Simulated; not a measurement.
InRh, DFT, PBEsol, all-electron LAPW, scalar-relativistic, run on 1 thread of Arm Neoverse V1 on a shared host.

The geometry is COD entry 1539275, unchecked; take it as a test cell. The listed cell was then made from it by scaling, straining or moving an atom.

Command: `dft run input.yaml --threads 1 --pin off --max-ram 3072MiB --backend cpu --events-out ev --progress --plain --runs-dir out`

```yaml
crystal:
  lattice:
    - [3.1528055158, 0.0, 0.0]
    - [0.0, 3.1528055158, 0.0]
    - [0.0, 0.0, 3.1528055158]
  atoms:
    - { symbol: In, position: [0.5, 0.5, 0.5] }
    - { symbol: Rh, position: [0.0, 0.0, 0.0] }
kpoints:
  mp_grid: { grid: [10, 10, 10] }
  band_path:
    path:
      - [0.0, 0.0, 0.0]
      - [0.0, 0.5, 0.0]
      - [0.5, 0.5, 0.0]
      - [0.0, 0.0, 0.0]
      - [0.5, 0.5, 0.5]
      - [0.0, 0.5, 0.0]
      - [0.5, 0.5, 0.5]
      - [0.5, 0.5, 0.0]
    npoints: 5
scf:
  occupations: { method: fermi_dirac, width: 0.03 }
hamiltonian:
  xc: pbesol
  pseudopotentials: { kind: all_electron, lapw: { basis_error: 0.001 } }
output:
  forces: true
  stress: true
  eigenvalues: true
```

(1) How large is the problem that the program sets up?

(2) About how long does it take, and how much memory does it use?

Results:

(1) 56 irreducible k-points, 305 plane waves at Γ, 29 bands.

(2) 21 s of wall time for 10 SCF iterations, with a peak of 0.39 GiB. Times on shared machines scatter by tens of per cent.
